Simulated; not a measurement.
Input, command and steps of a relaxation.

```yaml
crystal:
  lattice:
    - [3.0919365161, 5.3553911397, 5.0742922929]
    - [-6.1838730322, 0.0, 5.0742922929]
    - [3.0919365161, -5.3553911397, 5.0742922929]
  atoms:
    - { symbol: Si, position: [0.3342252056, 0.664427642, 0.5020846515] }
    - { symbol: Si, position: [0.6655122236, 0.9981896115, 0.8290053435] }
    - { symbol: Si, position: [0.5016263259, 0.8312450463, 0.16783915] }
    - { symbol: Si, position: [0.5020846515, 0.3342252056, 0.664427642] }
    - { symbol: Si, position: [0.3568450248, 0.1748772333, 0.9927140239], spin: 0.1 }
    - { symbol: Si, position: [0.664427642, 0.5020846515, 0.3342252056] }
    - { symbol: Si, position: [0.9981896115, 0.8290053435, 0.6655122236] }
    - { symbol: Si, position: [0.8290053435, 0.6655122236, 0.9981896115] }
    - { symbol: Si, position: [0.1748772333, 0.9927140239, 0.3568450248], spin: 0.1 }
    - { symbol: Si, position: [0.8312450463, 0.16783915, 0.5016263259] }
    - { symbol: Si, position: [0.16783915, 0.5016263259, 0.8312450463] }
    - { symbol: Si, position: [0.9927140239, 0.3568450248, 0.1748772333], spin: 0.1 }
    - { symbol: Si, position: [0.4996136926, 0.6659133678, 0.8318703051] }
    - { symbol: Si, position: [0.8228938902, 0.9914290156, 0.1594978507], spin: 0.1 }
    - { symbol: Si, position: [0.6659133678, 0.8318703051, 0.4996136926] }
    - { symbol: Si, position: [0.6673777508, 0.3343935409, 0.9976964375] }
    - { symbol: Si, position: [0.5019276991, 0.1667382413, 0.3337357398] }
    - { symbol: Si, position: [0.8318703051, 0.4996136926, 0.6659133678] }
    - { symbol: Si, position: [0.1594978507, 0.8228938902, 0.9914290156], spin: 0.1 }
    - { symbol: Si, position: [0.9976964375, 0.6673777508, 0.3343935409] }
    - { symbol: Si, position: [0.3343935409, 0.9976964375, 0.6673777508] }
    - { symbol: Si, position: [0.9914290156, 0.1594978507, 0.8228938902], spin: 0.1 }
    - { symbol: Si, position: [0.3337357398, 0.5019276991, 0.1667382413] }
    - { symbol: Si, position: [0.1667382413, 0.3337357398, 0.5019276991] }
    - { symbol: C, position: [0.4587600225, 0.7911927004, 0.6249784739] }
    - { symbol: C, position: [0.783381498, 0.1259955867, 0.9544515452] }
    - { symbol: C, position: [0.6212448708, 0.9574051618, 0.2931347848] }
    - { symbol: C, position: [0.6249784739, 0.4587600225, 0.7911927004] }
    - { symbol: C, position: [0.4617364143, 0.2951595216, 0.127500687] }
    - { symbol: C, position: [0.7911927004, 0.6249784739, 0.4587600225] }
    - { symbol: C, position: [0.1259955867, 0.9544515452, 0.783381498] }
    - { symbol: C, position: [0.9544515452, 0.783381498, 0.1259955867] }
    - { symbol: C, position: [0.2951595216, 0.127500687, 0.4617364143] }
    - { symbol: C, position: [0.9574051618, 0.2931347848, 0.6212448708] }
    - { symbol: C, position: [0.2931347848, 0.6212448708, 0.9574051618] }
    - { symbol: C, position: [0.127500687, 0.4617364143, 0.2951595216] }
    - { symbol: C, position: [0.2923070716, 0.4562962317, 0.6262275475] }
    - { symbol: C, position: [0.6220846373, 0.7928175577, 0.9576560319] }
    - { symbol: C, position: [0.4562962317, 0.6262275475, 0.2923070716] }
    - { symbol: C, position: [0.4604199618, 0.1248103345, 0.7865490789] }
    - { symbol: C, position: [0.2907224534, 0.960957558, 0.1258899285], spin: 0.1 }
    - { symbol: C, position: [0.6262275475, 0.2923070716, 0.4562962317] }
    - { symbol: C, position: [0.9576560319, 0.6220846373, 0.7928175577] }
    - { symbol: C, position: [0.7865490789, 0.4604199618, 0.1248103345] }
    - { symbol: C, position: [0.1248103345, 0.7865490789, 0.4604199618] }
    - { symbol: C, position: [0.7928175577, 0.9576560319, 0.6220846373] }
    - { symbol: C, position: [0.1258899285, 0.2907224534, 0.960957558], spin: 0.1 }
    - { symbol: C, position: [0.960957558, 0.1258899285, 0.2907224534], spin: 0.1 }
    - { symbol: Si, position: [0.0860857714, 0.0860857714, 0.0860857714], spin: 0.1 }
  host:
    lattice:
      - [3.0919365161, 0.0, 0.0]
      - [-1.545968258, 2.6776955698, 0.0]
      - [0.0, 0.0, 5.0742922929]
    atoms:
      - { symbol: Si, position: [0.3333333333, 0.6666666667, 0.4995817072] }
      - { symbol: Si, position: [0.6666666667, 0.3333333333, 0.9995817072] }
      - { symbol: C, position: [0.3333333333, 0.6666666667, 0.8754182928] }
      - { symbol: C, position: [0.6666666667, 0.3333333333, 0.3754182928] }
total_charge: 3
basis:
  ecutwfc: 420
  xc_grid: 2
kpoints:
  mp_grid: { grid: [2, 2, 2], shift: [0.5, 0.5, 0.5] }
hamiltonian:
  xc: pbe
scf:
  occupations: { method: gaussian, width: 0.01 }
output:
  forces: true
  stress: false
  eigenvalues: true
  populations: true
  charged_corrections:
    defect_position: [0.06944444, 0.06944444, 0.06944444]
    epsilon: [[10.2148, 0.0, 0.0], [0.0, 10.2148, 0.0], [0.0, 0.0, 11.3838]]
  write_density: true
  write_potential: true
  elf: true
  volumetric_format: npy
magnetization:
  spin_polarized: true
relax:
  adjacent_minimum: "off"
  f_tol: 0.025
  max_steps: 45
```

```bash
dft run input.yaml --threads 4 --pin off --max-ram 6144MiB --backend cpu --events-out ev --progress --plain --runs-dir out
```

Level of theory: DFT PBE, scalar-relativistic, plane waves, PAW.

The cell holds a point defect: Si interstitial, charge +3.

Of 5 frames 4 are shown, positions in Å and forces in eV/Å; the SCF threshold varies from step to step. The mark taken_back stands on steps that the optimiser undid.

```xyz
49
Lattice="3.0919 5.3554 5.0743 -6.1839 0.0000 5.0743 3.0919 -5.3554 5.0743" Properties=species:S:1:pos:R:3:forces:R:3 pbc="T T T" step=1 free_energy_over_end_meV_per_atom=4.46
Si   -1.5229   -0.8990    7.6152    0.0774    0.0502    0.0186
Si   -1.5517   -0.8756   12.6487    0.1431    0.0830   -0.4069
Si   -3.0704    1.7876    7.6150    0.3792    0.2225   -0.1840
Si    1.5400   -0.8694    7.6152   -0.0822    0.0419    0.0186
Si    3.0913   -3.4053    7.7354   -0.0087    0.2417    0.1648
Si   -0.0171    1.7684    7.6152    0.0048   -0.0921    0.0186
Si    0.0176    1.7816   12.6487    0.0003   -0.1655   -0.4069
Si    1.5341   -0.9060   12.6487   -0.1435    0.0825   -0.4069
Si   -4.4948   -0.9745    7.7354    0.2136   -0.1133    0.1648
Si    3.0833    1.7652    7.6150    0.0031   -0.4397   -0.1840
Si   -0.0129   -3.5528    7.6150   -0.3823    0.2171   -0.1840
Si    1.4034    4.3798    7.7354   -0.2049   -0.1283    0.1648
Si   -0.0011   -1.7794   10.1354    0.0381    0.1875   -0.0042
Si   -3.0934    3.5527   10.0157   -0.0185   -1.1811   -0.7857
Si   -1.5404    0.8906   10.1354    0.1433   -0.1267   -0.0042
Si    3.0805   -1.7690   10.1459   -0.3762   -0.1167    0.1417
Si    1.5527    0.9007    5.0865   -0.0754   -0.0659    0.1469
Si    1.5415    0.8888   10.1354   -0.1814   -0.0608   -0.0042
Si   -1.5301   -4.4553   10.0157    1.0321    0.5745   -0.7857
Si   -0.0082    3.5522   10.1459    0.2892   -0.2675    0.1417
Si   -3.0722   -1.7833   10.1459    0.0870    0.3842    0.1417
Si    4.6235    0.9026   10.0157   -1.0136    0.6066   -0.7857
Si   -1.5564    0.8943    5.0865    0.0948   -0.0324    0.1469
Si    0.0037   -1.7951    5.0865   -0.0193    0.0983    0.1469
C    -1.5418   -0.8902    9.5139   -0.0650   -0.0908   -0.0029
C     4.5941   -0.9161    9.4576    0.5582    0.3352    0.5595
C    -3.0933    1.7572    9.4980   -0.1369    0.1680    0.0688
C     1.5418   -0.8901    9.5139    0.1111   -0.0109   -0.0029
C    -0.0033    1.7900    4.4877    0.0492    0.0466   -0.0906
C     0.0000    1.7803    9.5139   -0.0461    0.1017   -0.0029
C    -3.0905   -3.5206    9.4576    0.0112   -0.6510    0.5595
C    -1.5037    4.4367    9.4576   -0.5694    0.3158    0.5595
C     1.5518   -0.8921    4.4877    0.0158   -0.0659   -0.0906
C     3.0684    1.8003    9.4980    0.2140    0.0345    0.0688
C     0.0249   -3.5574    9.4980   -0.0771   -0.2026    0.0688
C    -1.5485   -0.8979    4.4877   -0.0650    0.0193   -0.0906
C     0.0184   -1.7883    6.9763    0.0445   -0.0915    0.0105
C    -0.0182   -1.7971   12.0391   -0.0428   -0.0647    0.1175
C    -1.5579    0.8782    6.9763   -0.1015    0.0072    0.0105
C     3.0837   -1.7465    6.9608    0.0437   -0.1254    0.1439
C    -4.6543    0.8827    6.9902   -0.7883   -0.4523   -0.2578
C     1.5395    0.9100    6.9763    0.0570    0.0843    0.0105
C     1.5655    0.8828   12.0391    0.0774   -0.0047    0.1175
C    -0.0293    3.5439    6.9608    0.0868    0.1005    0.1439
C    -3.0544   -1.7973    6.9608   -0.1304    0.0249    0.1439
C    -1.5472    0.9143   12.0391   -0.0346    0.0694    0.1175
C     1.5627   -4.4721    6.9902    0.7858   -0.4565   -0.2578
C     3.0916    3.5894    6.9902    0.0024    0.9088   -0.2578
Si    0.0000    0.0000    1.3105    0.0000    0.0000    1.0795
49
Lattice="3.0919 5.3554 5.0743 -6.1839 0.0000 5.0743 3.0919 -5.3554 5.0743" Properties=species:S:1:pos:R:3:forces:R:3 pbc="T T T" step=2 free_energy_over_end_meV_per_atom=0.62
Si   -1.5200   -0.9024    7.6194   -0.0183   -0.0024    0.0114
Si   -1.5439   -0.8704   12.6553   -0.0505   -0.0256   -0.2231
Si   -3.0702    1.7825    7.5986    0.1364    0.0262   -0.0708
Si    1.5415   -0.8651    7.6194    0.0112   -0.0146    0.0114
Si    3.0947   -3.4028    7.7390   -0.0063    0.0511    0.0059
Si   -0.0215    1.7676    7.6194    0.0071    0.0170    0.0114
Si    0.0182    1.7722   12.6553    0.0030    0.0565   -0.2231
Si    1.5257   -0.9018   12.6553    0.0474   -0.0309   -0.2231
Si   -4.4942   -0.9787    7.7390    0.0474   -0.0201    0.0059
Si    3.0788    1.7677    7.5986   -0.0455   -0.1313   -0.0708
Si   -0.0085   -3.5501    7.5986   -0.0909    0.1050   -0.0708
Si    1.3995    4.3815    7.7390   -0.0411   -0.0310    0.0059
Si    0.0106   -1.7728   10.1357   -0.0230    0.0938   -0.0439
Si   -3.0974    3.5140    9.9950   -0.0043   -0.4054   -0.2396
Si   -1.5406    0.8773   10.1357    0.0928   -0.0270   -0.0439
Si    3.0812   -1.7645   10.1584   -0.1676   -0.0586    0.0470
Si    1.5470    0.8880    5.0906   -0.0449    0.0028    0.0133
Si    1.5300    0.8956   10.1357   -0.0698   -0.0669   -0.0439
Si   -1.4945   -4.4395    9.9950    0.3533    0.1990   -0.2396
Si   -0.0125    3.5506   10.1584    0.1345   -0.1158    0.0470
Si   -3.0687   -1.7862   10.1584    0.0331    0.1744    0.0470
Si    4.5919    0.9255    9.9950   -0.3490    0.2064   -0.2396
Si   -1.5425    0.8958    5.0906    0.0200   -0.0403    0.0133
Si   -0.0045   -1.7838    5.0906    0.0249    0.0375    0.0133
C    -1.5396   -0.9019    9.5167    0.0109    0.0099    0.0175
C     4.6064   -0.9045    9.4766    0.2837    0.1492    0.2358
C    -3.0995    1.7274    9.4832   -0.0412    0.2730    0.1247
C     1.5509   -0.8824    9.5167   -0.0140    0.0045    0.0175
C     0.0048    1.7962    4.4900    0.0142   -0.0381   -0.0200
C    -0.0112    1.7843    9.5167    0.0031   -0.0144    0.0175
C    -3.0865   -3.5370    9.4766   -0.0127   -0.3202    0.2358
C    -1.5199    4.4415    9.4766   -0.2710    0.1711    0.2358
C     1.5532   -0.9022    4.4900   -0.0401    0.0067   -0.0200
C     3.0457    1.8206    9.4832    0.2570   -0.1008    0.1247
C     0.0538   -3.5480    9.4832   -0.2158   -0.1722    0.1247
C    -1.5579   -0.8940    4.4900    0.0259    0.0313   -0.0200
C     0.0226   -1.7846    6.9772   -0.0145   -0.0752   -0.0210
C    -0.0188   -1.7985   12.0404    0.0014   -0.0237    0.0875
C    -1.5568    0.8727    6.9772   -0.0579    0.0502   -0.0210
C     3.0898   -1.7432    6.9739    0.0010   -0.0334    0.0343
C    -4.6647    0.8734    6.9749   -0.2990   -0.1644   -0.0463
C     1.5342    0.9119    6.9772    0.0724    0.0251   -0.0210
C     1.5669    0.8829   12.0404    0.0198    0.0130    0.0875
C    -0.0352    3.5475    6.9739    0.0284    0.0176    0.0343
C    -3.0546   -1.8042    6.9739   -0.0294    0.0158    0.0343
C    -1.5481    0.9155   12.0404   -0.0212    0.0107    0.0875
C     1.5759   -4.4764    6.9749    0.2919   -0.1768   -0.0463
C     3.0887    3.6030    6.9749    0.0072    0.3412   -0.0463
Si    0.0000    0.0000    1.3003    0.0000    0.0000    0.2610
49
Lattice="3.0919 5.3554 5.0743 -6.1839 0.0000 5.0743 3.0919 -5.3554 5.0743" Properties=species:S:1:pos:R:3:forces:R:3 pbc="T T T" step=4 free_energy_over_end_meV_per_atom=0.07 taken_back
Si   -1.5225   -0.9032    7.6204   -0.0004    0.0161    0.0073
Si   -1.5461   -0.8716   12.6522   -0.0204   -0.0220   -0.0178
Si   -3.0717    1.7789    7.5919   -0.0043   -0.0233   -0.0058
Si    1.5435   -0.8669    7.6204   -0.0137   -0.0084    0.0073
Si    3.0956   -3.4133    7.7397   -0.0092    0.0549   -0.0100
Si   -0.0210    1.7701    7.6204    0.0141   -0.0077    0.0073
Si    0.0182    1.7748   12.6522   -0.0088    0.0286   -0.0178
Si    1.5279   -0.9032   12.6522    0.0292   -0.0067   -0.0178
Si   -4.5038   -0.9742    7.7397    0.0521   -0.0195   -0.0100
Si    3.0764    1.7708    7.5919   -0.0180    0.0154   -0.0058
Si   -0.0047   -3.5496    7.5919    0.0224    0.0079   -0.0058
Si    1.4082    4.3876    7.7397   -0.0429   -0.0354   -0.0100
Si    0.0094   -1.7702   10.1353   -0.0096    0.0053    0.0015
Si   -3.0979    3.4998    9.9772   -0.0006   -0.0130    0.1063
Si   -1.5377    0.8769   10.1353    0.0094    0.0056    0.0015
Si    3.0793   -1.7656   10.1638   -0.0061    0.0000   -0.0031
Si    1.5440    0.8872    5.0908    0.0012    0.0121    0.0291
Si    1.5283    0.8932   10.1353    0.0002   -0.0109    0.0015
Si   -1.4820   -4.4328    9.9772    0.0115    0.0059    0.1063
Si   -0.0106    3.5495   10.1638    0.0030   -0.0053   -0.0031
Si   -3.0686   -1.7839   10.1638    0.0031    0.0052   -0.0031
Si    4.5799    0.9330    9.9772   -0.0109    0.0070    0.1063
Si   -1.5403    0.8935    5.0908   -0.0111   -0.0050    0.0291
Si   -0.0037   -1.7807    5.0908    0.0099   -0.0071    0.0291
C    -1.5398   -0.9011    9.5188   -0.0014    0.0033   -0.0024
C     4.6163   -0.8985    9.4879    0.0032   -0.0010   -0.0203
C    -3.1009    1.7292    9.4841   -0.0055   -0.0047   -0.0197
C     1.5503   -0.8829    9.5188   -0.0021   -0.0028   -0.0024
C     0.0047    1.7962    4.4927   -0.0005   -0.0236   -0.0185
C    -0.0105    1.7841    9.5188    0.0035   -0.0004   -0.0024
C    -3.0863   -3.5486    9.4879   -0.0025   -0.0023   -0.0203
C    -1.5300    4.4471    9.4879   -0.0007    0.0033   -0.0203
C     1.5532   -0.9022    4.4927   -0.0202    0.0122   -0.0185
C     3.0480    1.8209    9.4841   -0.0013    0.0072   -0.0197
C     0.0529   -3.5501    9.4841    0.0069   -0.0024   -0.0197
C    -1.5579   -0.8940    4.4927    0.0207    0.0114   -0.0185
C     0.0220   -1.7860    6.9771   -0.0066   -0.0065   -0.0042
C    -0.0188   -1.8000   12.0432    0.0023    0.0042    0.0001
C    -1.5577    0.8740    6.9771   -0.0023    0.0089   -0.0042
C     3.0899   -1.7488    6.9803   -0.0014    0.0090   -0.0102
C    -4.6774    0.8657    6.9786    0.0309    0.0211   -0.0644
C     1.5357    0.9120    6.9771    0.0089   -0.0024   -0.0042
C     1.5682    0.8837   12.0432   -0.0047   -0.0001    0.0001
C    -0.0304    3.5503    6.9803   -0.0071   -0.0056   -0.0102
C    -3.0595   -1.8015    6.9803    0.0084   -0.0033   -0.0102
C    -1.5494    0.9163   12.0432    0.0025   -0.0041    0.0001
C     1.5890   -4.4836    6.9786   -0.0337    0.0162   -0.0644
C     3.0884    3.6179    6.9786    0.0028   -0.0373   -0.0644
Si    0.0000    0.0000    1.2730    0.0000    0.0000    0.0966
49
Lattice="3.0919 5.3554 5.0743 -6.1839 0.0000 5.0743 3.0919 -5.3554 5.0743" Properties=species:S:1:pos:R:3:forces:R:3 pbc="T T T" step=5 free_energy_over_end_meV_per_atom=0.00
Si   -1.5213   -0.9021    7.6200   -0.0017    0.0014    0.0024
Si   -1.5457   -0.8713   12.6528   -0.0018   -0.0016    0.0072
Si   -3.0704    1.7803    7.5930    0.0003    0.0019    0.0112
Si    1.5419   -0.8664    7.6200   -0.0004   -0.0022    0.0024
Si    3.0945   -3.4064    7.7379   -0.0008    0.0030    0.0055
Si   -0.0206    1.7685    7.6200    0.0021    0.0008    0.0024
Si    0.0183    1.7743   12.6528   -0.0005    0.0024    0.0072
Si    1.5274   -0.9030   12.6528    0.0023   -0.0007    0.0072
Si   -4.4973   -0.9767    7.7379    0.0030   -0.0008    0.0055
Si    3.0770    1.7689    7.5930    0.0015   -0.0012    0.0112
Si   -0.0066   -3.5492    7.5930   -0.0018   -0.0007    0.0112
Si    1.4028    4.3831    7.7379   -0.0022   -0.0022    0.0055
Si    0.0084   -1.7703   10.1352    0.0010   -0.0012   -0.0048
Si   -3.0977    3.5009    9.9869    0.0010   -0.0012   -0.0032
Si   -1.5374    0.8779   10.1352   -0.0015   -0.0002   -0.0048
Si    3.0786   -1.7661   10.1614    0.0021    0.0004   -0.0064
Si    1.5443    0.8884    5.0903    0.0034   -0.0007   -0.0067
Si    1.5290    0.8925   10.1352    0.0006    0.0014   -0.0048
Si   -1.4830   -4.4332    9.9869    0.0005    0.0015   -0.0032
Si   -0.0099    3.5492   10.1614   -0.0014    0.0016   -0.0064
Si   -3.0688   -1.7832   10.1614   -0.0007   -0.0020   -0.0064
Si    4.5808    0.9322    9.9869   -0.0015   -0.0003   -0.0032
Si   -1.5415    0.8932    5.0903   -0.0010    0.0033   -0.0067
Si   -0.0028   -1.7816    5.0903   -0.0023   -0.0025   -0.0067
C    -1.5398   -0.9001    9.5176   -0.0015    0.0032   -0.0011
C     4.6168   -0.8985    9.4888   -0.0008   -0.0008   -0.0054
C    -3.1008    1.7310    9.4841    0.0016   -0.0057   -0.0010
C     1.5494   -0.8834    9.5176   -0.0020   -0.0029   -0.0011
C     0.0041    1.7950    4.4896   -0.0034    0.0029    0.0006
C    -0.0097    1.7835    9.5176    0.0036   -0.0003   -0.0011
C    -3.0865   -3.5490    9.4888   -0.0003    0.0011   -0.0054
C    -1.5303    4.4475    9.4888    0.0011   -0.0003   -0.0054
C     1.5524   -0.9010    4.4896    0.0042    0.0015    0.0006
C     3.0495    1.8199    9.4841   -0.0057    0.0014   -0.0010
C     0.0513   -3.5508    9.4841    0.0041    0.0042   -0.0010
C    -1.5565   -0.8939    4.4896   -0.0008   -0.0044    0.0006
C     0.0217   -1.7862    6.9762    0.0018    0.0017   -0.0017
C    -0.0191   -1.7995   12.0424   -0.0005   -0.0008    0.0041
C    -1.5577    0.8743    6.9762    0.0006   -0.0024   -0.0017
C     3.0893   -1.7447    6.9775   -0.0035   -0.0023    0.0034
C    -4.6740    0.8684    6.9747   -0.0060   -0.0045   -0.0029
C     1.5360    0.9119    6.9762   -0.0024    0.0007   -0.0017
C     1.5679    0.8832   12.0424    0.0010    0.0000    0.0041
C    -0.0337    3.5478    6.9775    0.0038   -0.0019    0.0034
C    -3.0556   -1.8031    6.9775   -0.0002    0.0042    0.0034
C    -1.5489    0.9162   12.0424   -0.0005    0.0008    0.0041
C     1.5850   -4.4820    6.9747    0.0069   -0.0029   -0.0029
C     3.0890    3.6136    6.9747   -0.0009    0.0074   -0.0029
Si    0.0000    0.0000    1.2891    0.0000    0.0000   -0.0036
```

The run took 110 s on 4 threads of Arm Neoverse V1, on a shared host, peak memory 1.6 GiB.